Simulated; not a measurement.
## TaRu under changes of volume

One of the cells (16.122 Å³/atom); the others are scaled copies at fixed shape and fractional positions:

```
Ta Ru
1.0
     1.65412   -2.34161    0.00000
     1.65412    2.34161    0.00000
     0.00000    0.00000    4.16242
Ta Ru
1 1
Direct
  0.50000 0.50000 0.50000
  0.00000 0.00000 0.00000
```

The cell comes from a database or a generator and needn't be the stable form of this composition.

- Program: an electronic-structure code
- Functional: PBE0
- Potentials or basis: built-in PAW
- Cutoff: 420 eV (not typed: the program's choice for these potentials)
- k mesh: 6 × 6 × 4
- Occupations: fermi-dirac, width 0.05 eV
- Spin: no spin polarisation

```csv
volume (Å³/atom),energy over the lowest point (meV/atom),pressure (GPa)
15.155,?,?
15.477,0.00,3.5
15.800,0.68,-2.1
16.122,10.06,-7.1
16.445,29.16,-11.7
16.767,56.97,-15.8
17.090,89.67,-19.2
```

**Question.** What does the run at 15.155 Å³/atom give?

**Answer.** Energy over the lowest point 13.28 meV/atom; pressure 9.8 GPa.

Worked out: A Birch-Murnaghan fit of order 3 (a polynomial in V^(-2/3)) to the other rows has its minimum at 15.64 Å³/atom with B0 = V·E''(V) = 265 GPa and B' = 5.8 at fixed shape and positions, which overstates the stiffness. It gives 11.93 meV/atom at 15.155 Å³/atom, against the run's 13.28, and -dE/dV = 9.1 GPa, against 9.8.

Energies are extrapolated to zero smearing.

Caveats: all runs use coarse meshes; the PAW data sets come from PBE, with cores solved anew for the run's functional, which leaves a small shift of forces and pressure; the thresholds are loose for stress.

Time and hardware: 7 timed runs behind this (PBE0 single point; inputs of 2 atoms) took 28 to 38 s of wall time each (median 33 s), on 2 threads of Arm Neoverse V1. Launch command: `dft run input.yaml --threads 2 --pin off --max-ram 5632MiB --backend cpu --events-out ev --progress --plain --runs-dir out`. The hosts were shared with other jobs. The program was a development build.
